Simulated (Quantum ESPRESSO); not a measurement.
A run of Quantum ESPRESSO 7.5:

pw.in

```
&CONTROL
  calculation = 'scf'
  prefix = 'pwscf'
  outdir = './tmp'
  pseudo_dir = './pseudo'
  tprnfor = .true.
  tstress = .true.
  disk_io = 'low'
/
&SYSTEM
  ibrav = 0
  A = 6.6065
  nat = 12
  ntyp = 2
  ecutwfc = 55
  ecutrho = 440
  nbnd = 69
  occupations = 'smearing'
  smearing = 'fd'
  degauss = 0.00367493
/
&ELECTRONS
  conv_thr = 2.4d-09
  electron_maxstep = 120
  mixing_beta = 0.5
/
ATOMIC_SPECIES
Re   186.2070 Re_pbe_v1.2.uspp.F.UPF
Se    78.9710 Se_pbe_v1.uspp.F.UPF
CELL_PARAMETERS alat
   1.0000000000    0.0000000000    0.0000000000
  -0.4920221099    0.8901945449    0.0000000000
  -0.2623457818   -0.1819528831    0.9669236781
ATOMIC_POSITIONS alat
Re    -0.2231552791    0.5287190832    0.4889733040
Re     0.4687873874    0.1795225786    0.4779503741
Re     0.2199428980    0.5292330476    0.4895534582
Re     0.0256892104    0.1790086142    0.4773702199
Se    -0.4976150674    0.7285353067    0.2814714827
Se     0.7432471757   -0.0202936449    0.6854521954
Se    -0.5010151243    0.4263847766    0.7522666216
Se     0.7466472327    0.2818568852    0.2146570565
Se    -0.0062892919    0.4283107280    0.7514930826
Se     0.2519214003    0.2799309338    0.2154305955
Se     0.0023849326    0.7285353067    0.2814714827
Se     0.2432471757   -0.0202936449    0.6854521954
K_POINTS automatic
4 4 3 0 0 0
```

bands.in

```
&CONTROL
  calculation = 'bands'
  prefix = 'pwscf'
  outdir = './tmp'
  pseudo_dir = './pseudo'
  disk_io = 'low'
  verbosity = 'high'
/
&SYSTEM
  ibrav = 0
  A = 6.6065
  nat = 12
  ntyp = 2
  ecutwfc = 55
  ecutrho = 440
  nbnd = 69
  occupations = 'smearing'
  smearing = 'fd'
  degauss = 0.00367493
/
&ELECTRONS
  conv_thr = 1d-08
  electron_maxstep = 120
  mixing_beta = 0.5
  diago_full_acc = .true.
/
ATOMIC_SPECIES
Re   186.2070 Re_pbe_v1.2.uspp.F.UPF
Se    78.9710 Se_pbe_v1.uspp.F.UPF
CELL_PARAMETERS alat
   1.0000000000    0.0000000000    0.0000000000
  -0.4920221099    0.8901945449    0.0000000000
  -0.2623457818   -0.1819528831    0.9669236781
ATOMIC_POSITIONS alat
Re    -0.2231552791    0.5287190832    0.4889733040
Re     0.4687873874    0.1795225786    0.4779503741
Re     0.2199428980    0.5292330476    0.4895534582
Re     0.0256892104    0.1790086142    0.4773702199
Se    -0.4976150674    0.7285353067    0.2814714827
Se     0.7432471757   -0.0202936449    0.6854521954
Se    -0.5010151243    0.4263847766    0.7522666216
Se     0.7466472327    0.2818568852    0.2146570565
Se    -0.0062892919    0.4283107280    0.7514930826
Se     0.2519214003    0.2799309338    0.2154305955
Se     0.0023849326    0.7285353067    0.2814714827
Se     0.2432471757   -0.0202936449    0.6854521954
K_POINTS crystal
60
 0.0000000000  0.0000000000 -0.5000000000 1
 0.0000000000  0.0000000000 -0.4166666667 1
 0.0000000000  0.0000000000 -0.3333333333 1
 0.0000000000  0.0000000000 -0.2500000000 1
 0.0000000000  0.0000000000 -0.1666666667 1
 0.0000000000  0.0000000000 -0.0833333333 1
 0.0000000000  0.0000000000  0.0000000000 1
 0.0000000000  0.0714285714  0.0000000000 1
 0.0000000000  0.1428571429  0.0000000000 1
 0.0000000000  0.2142857143  0.0000000000 1
 0.0000000000  0.2857142857  0.0000000000 1
 0.0000000000  0.3571428571  0.0000000000 1
 0.0000000000  0.4285714286  0.0000000000 1
 0.0000000000  0.5000000000  0.0000000000 1
 0.0000000000  0.5000000000 -0.5000000000 1
 0.0000000000  0.4444444444 -0.4444444444 1
 0.0000000000  0.3888888889 -0.3888888889 1
 0.0000000000  0.3333333333 -0.3333333333 1
 0.0000000000  0.2777777778 -0.2777777778 1
 0.0000000000  0.2222222222 -0.2222222222 1
 0.0000000000  0.1666666667 -0.1666666667 1
 0.0000000000  0.1111111111 -0.1111111111 1
 0.0000000000  0.0555555556 -0.0555555556 1
 0.0000000000  0.0000000000  0.0000000000 1
 0.0714285714 -0.0714285714  0.0000000000 1
 0.1428571429 -0.1428571429  0.0000000000 1
 0.2142857143 -0.2142857143  0.0000000000 1
 0.2857142857 -0.2857142857  0.0000000000 1
 0.3571428571 -0.3571428571  0.0000000000 1
 0.4285714286 -0.4285714286  0.0000000000 1
 0.5000000000 -0.5000000000  0.0000000000 1
 0.5000000000 -0.5000000000 -0.5000000000 1
 0.4500000000 -0.4500000000 -0.4500000000 1
 0.4000000000 -0.4000000000 -0.4000000000 1
 0.3500000000 -0.3500000000 -0.3500000000 1
 0.3000000000 -0.3000000000 -0.3000000000 1
 0.2500000000 -0.2500000000 -0.2500000000 1
 0.2000000000 -0.2000000000 -0.2000000000 1
 0.1500000000 -0.1500000000 -0.1500000000 1
 0.1000000000 -0.1000000000 -0.1000000000 1
 0.0500000000 -0.0500000000 -0.0500000000 1
 0.0000000000  0.0000000000  0.0000000000 1
 0.0625000000  0.0000000000  0.0000000000 1
 0.1250000000  0.0000000000  0.0000000000 1
 0.1875000000  0.0000000000  0.0000000000 1
 0.2500000000  0.0000000000  0.0000000000 1
 0.3125000000  0.0000000000  0.0000000000 1
 0.3750000000  0.0000000000  0.0000000000 1
 0.4375000000  0.0000000000  0.0000000000 1
 0.5000000000  0.0000000000  0.0000000000 1
 0.5000000000  0.0000000000 -0.5000000000 1
 0.4444444444  0.0000000000 -0.4444444444 1
 0.3888888889  0.0000000000 -0.3888888889 1
 0.3333333333  0.0000000000 -0.3333333333 1
 0.2777777778  0.0000000000 -0.2777777778 1
 0.2222222222  0.0000000000 -0.2222222222 1
 0.1666666667  0.0000000000 -0.1666666667 1
 0.1111111111  0.0000000000 -0.1111111111 1
 0.0555555556  0.0000000000 -0.0555555556 1
 0.0000000000  0.0000000000  0.0000000000 1
```

Potentials or basis: SSSP 1.3 efficiency PBE.

Run with:

```console
$ OMP_NUM_THREADS=1 mpirun -n 2 pw.x -nk 2 -in pw.in > pw.out
$ OMP_NUM_THREADS=1 mpirun -n 2 pw.x -nk 2 -in bands.in > bands.out
```

Hardware: 2 MPI ranks on Arm Neoverse V2 (shared host).

Question: Estimate the wall time of this run.

Answer: Wall time 32 min on 2 MPI ranks on Arm Neoverse V2, on a shared host, peak memory 3.1 GiB a rank. Counts: scf iterations 12, k pools 2, bands 69, k points 26, g dense 260985.
